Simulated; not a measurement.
# Al (P6_3/mmc): a series of runs, part 2 of 2

### 4 Relaxation of cell and atoms, PBEsol, target pressure 30 GPa, at which the enthalpy is minimised

Contents of input.yaml:

```yaml
crystal:
  lattice:
    - [2.8124553515, 0.0, 0.0]
    - [-1.4062276757, 2.4356577814, 0.0]
    - [0.0, 0.0, 4.86685]
  atoms:
    - { symbol: Al, position: [0.3333333333, 0.6666666667, 0.25] }
    - { symbol: Al, position: [0.6666666667, 0.3333333333, 0.75] }
hamiltonian:
  xc: pbesol
  pseudopotentials: { kind: paw }
kpoints:
  mp_grid: { grid: [11, 11, 6] }
scf:
  occupations: { method: fermi_dirac, width: 0.05 }
output:
  forces: true
  stress: true
  eigenvalues: true
relax:
  f_tol: 0.01
  max_steps: 40
  cell: { stress_tol: 0.05, p_target: 30.0 }
```

Potentials or basis: built-in PAW.

Started as:

```console
dft run input.yaml --threads 2 --pin off --max-ram 5632MiB --backend cpu --events-out ev --progress --plain --runs-dir out
```

Log:

```text
Warning: RAYON_NUM_THREADS=2 ignored (pool sized by the plan → 2); use --threads N
Engine: dft, x86_64-unknown-linux-gnu
Pseudopotentials: kind: paw
Pseudopotential: Al, paw, valence charge 3, recommended cutoff 420 eV (normal), Al.paw
Functional definition: PBEsol
  exchange = pbesol_x
  correlation = pbesol_c
Crystal: 2 atoms, lattice volume = 33.339 Å³
Basis set: ecut = 420 eV, 665 PW (Γ), exchange–correlation on 40×40×72 points (8 copies of the dense FFT grid, shifted against one another)
Bands: 7, of which v1, the nominal top of the filled ones, is band 3 counted from 1 (2 counted from 0)
Symmetry: 24 space group operations
Space group: P63/mmc (ITA 194), of the structure as read, at distance tolerance 3.2e-5 Å
k-points: 64 of 726
Non-local potential: Al, projectors of the file, l = 0: 2, l = 1: 2, l = 2: 1
PAW form: soft (Blöchl's): semilocal exchange-correlation on the pseudo side does not see the compensation charge
PAW frozen core: Al, regenerated for the run's functional, and the local potential with it (the file was generated under x = pbe(κ = 0.804, μ = 0.2195149727645171), c = pbe(β = 0.06672455060314922))
PAW one-centre angular grid: Al, 110 points (default); XC on 64 Gauss nodes
Initial density: superposition of atomic densities (neutral atoms: chi_scale 0, normalization atom), corrected by the library's trained network
Initial wavefunctions: pseudopotential atomic-orbital guess
Functional: x = pbesol(κ = 0.804, μ = 0.12345679012345678), c = pbesol(β = 0.046)
SCF iter   1: F=—  HF=-1049.035630 eV  |F-HF|=—  |Δ(HF+E_count)|=         —  Δρ=1.71e-3  dr2=1.06e-3  ethr=1.77e-3  ⟨swp⟩=5.5  Hψ=3795  notcnv=0
preconditioner: auto → none  [insulator: Δε(μ)=0.209 eV  Ē_g=8.966 eV  σ=0.050 eV  W_gap=0.74  n_scr=2 (ndim 8)  ℏωp=15.8 eV  f_vac=0.000  D(μ)=0.49/eV (n_scr^D=2)  ε∞_Penn≈4.1]
SCF iter   2: F=—  HF=-1049.035440 eV  |F-HF|=—  |Δ(HF+E_count)|=   1.90e-4  Δρ=7.01e-4  dr2=1.58e-4  ethr=1.76e-5  ⟨swp⟩=1.3  Hψ=986  notcnv=0
SCF iter   3: F=—  HF=-1049.035406 eV  |F-HF|=—  |Δ(HF+E_count)|=   3.39e-5  Δρ=5.88e-5  dr2=4.59e-7  ethr=2.64e-6  ⟨swp⟩=1.5  Hψ=515  notcnv=0
SCF iter   4: F=—  HF=-1049.035425 eV  |F-HF|=—  |Δ(HF+E_count)|=   1.87e-5  Δρ=6.58e-6  dr2=8.26e-9  ethr=7.64e-9  ⟨swp⟩=1.9  Hψ=559  notcnv=0
[... 91 lines left out ...]
  E_hartree    = 0.373790
  E_xc         = -82.281027
  E_vxc        = -62.707995  (∫ρ·V_xc dr)
  E_paw        = -910.466018  (= ΣΔE_a)
  E_vpaw       = -8.157754  (= ΣTr[D̂ρ^β])
  E_aug_tail   = -0.000006  (compensation charges beyond the density's cutoff)
  E_ewald      = -159.379158
  E_core_change = 0.038278  (= ΣΔE_core)
  E_smearing   = -0.006354  (= −TS)
  E_closure    = 0.000000  (closes the sum)
  Σ components = -1048.539495   (vs F -1048.539495, Δ=0.00e0)
--- Forces (eV/Å), atoms counted from 1 ---
  atom   1  Al     0.00000000    -0.00000000    -0.00000000
  atom   2  Al    -0.00000000     0.00000000     0.00000000
  max |Σ_I F_I| component: 6.94e-18 eV/Å
--- Stress (GPa, compression-positive) ---
       30.000369      -0.000000       0.000000
       -0.000000      30.000369      -0.000000
        0.000000      -0.000000      29.997927
  P = ⅓ Tr σ = 29.9996 GPa (299.996 kbar)
--- Band table (eV; the first three rows and the last of 64) ---
  k-point 0: bands = ["-2.2551", "5.0414", "5.8698", "22.9512", "22.9512", "23.3218", "23.3218"]
  k-point 1: bands = ["-2.0347", "3.1166", "8.1664", "21.7935", "23.1001", "23.1001", "23.4314"]
  k-point 2: bands = ["-1.3762", "1.2176", "11.1791", "18.1498", "23.4925", "23.4925", "23.7025"]
  k-point 63: bands = ["7.3116", "7.3116", "8.3973", "8.3973", "10.9034", "10.9034", "22.4738"]
--- Relaxed structure (6 steps of the walk, 6 accepted, 2 SCFs on fresh bases) ---
  F+E_penalty+E_count = -1048.53949548 eV   max|allowed force component| = 2.776e-17 eV/Å   (the final SCF, on the basis selected at the relaxed cell)
  cell:  # Å, volume = 25.9051 Å³
    - [2.6339433317525285, -2.7035209625712316e-11, -9.484879821597357e-29]
    - [-1.3169716658528512, 2.2810618374398306, 8.002043178443469e-18]
    - [-1.4464502641196268e-32, 1.5989415319390114e-17, 4.311639351494294]
  atoms:
    - { symbol: Al, position: [0.3333333333333334, 0.6666666666666667, 0.25] }
    - { symbol: Al, position: [0.6666666666666667, 0.3333333333333334, 0.75] }
```

Run time: 4.8 s. Hardware: 2 threads of AMD EPYC 7R43 (Zen 3), shared host; peak memory 0.35 GiB.

Results:

```yaml
Free_energy: -1048.5395 eV
Relaxed_volume: 12.95 Å³/atom
Relaxed_cell: a = 2.634 Å, b = 2.634 Å, c = 4.312 Å, α = 90.00°, β = 90.00°, γ = 120.00°
Space_group_after_relaxing_to_0.05_Å: P6_3/mmc (No. 194)
Energy_change_on_relaxing_the_enthalpy_is_what_falls: +248.0 meV/atom
Ionic_steps: 8
Pressure_after_relaxing: 30.0 GPa
Band_gap_on_the_k_mesh: none (metal or under the smearing width)
```

The path:
```tsv
step	energy change (eV)	largest force (eV/Å)	volume (Å³)
1	0.0000	0.0000	33.34
2	0.1004	0.0000	29.27
3	0.4314	0.0000	26.29
4	0.5149	0.0000	25.80
5	0.4926	0.0000	25.92
6	0.4933	0.0000	25.92
7	0.4959	0.0000	25.91
8	0.4959	0.0000	25.91
```

Final structure:
```
Al
1.0
     2.63394    0.00000    0.00000
    -1.31697    2.28106    0.00000
     0.00000    0.00000    4.31164
Al
2
Direct
  0.33333 0.66667 0.25000
  0.66667 0.33333 0.75000
```

Levels at points of the mesh, in eV from the Fermi level:
```csv
k point,band 1,band 2,band 3,band 4,band 5,band 6,band 7
"(0.00, 0.00, 0.00)",-12.94,-5.65,-4.82,12.26,12.26,12.63,12.63
"(0.00, 0.00, -0.50)",-10.98,-10.98,3.84,3.84,13.15,13.15,13.15
```

Caveat: the volume moved by over 15 %; the plane-wave basis is chosen anew once the cell has moved, so the energies of steps on either side of that aren't comparable; the PAW data sets come from PBE, with cores solved anew for the run's functional, which leaves a small shift of forces and pressure.

### 5 The runs side by side

```csv
cell,target pressure (GPa),gap on the mesh (eV),pressure (GPa)
relaxed to 10 GPa,10,none,10.0
relaxed to 20 GPa,20,none,20.0
relaxed to 30 GPa,30,none,30.0
```

Alike in all rows: task relaxation of cell and atoms; level PBEsol; potentials or basis built-in PAW; no spin polarisation; k mesh 11 × 11 × 6; cutoff (eV) 420; smearing fermi-dirac 0.05 eV.

Caveats: the plane-wave basis is chosen anew once the cell has moved, so the energies of steps on either side of that aren't comparable; the PAW data sets come from PBE, with cores solved anew for the run's functional, which leaves a small shift of forces and pressure; the volume moved by over 15 % (some runs).

Absolute energies hang on the potentials; compare differences alone.
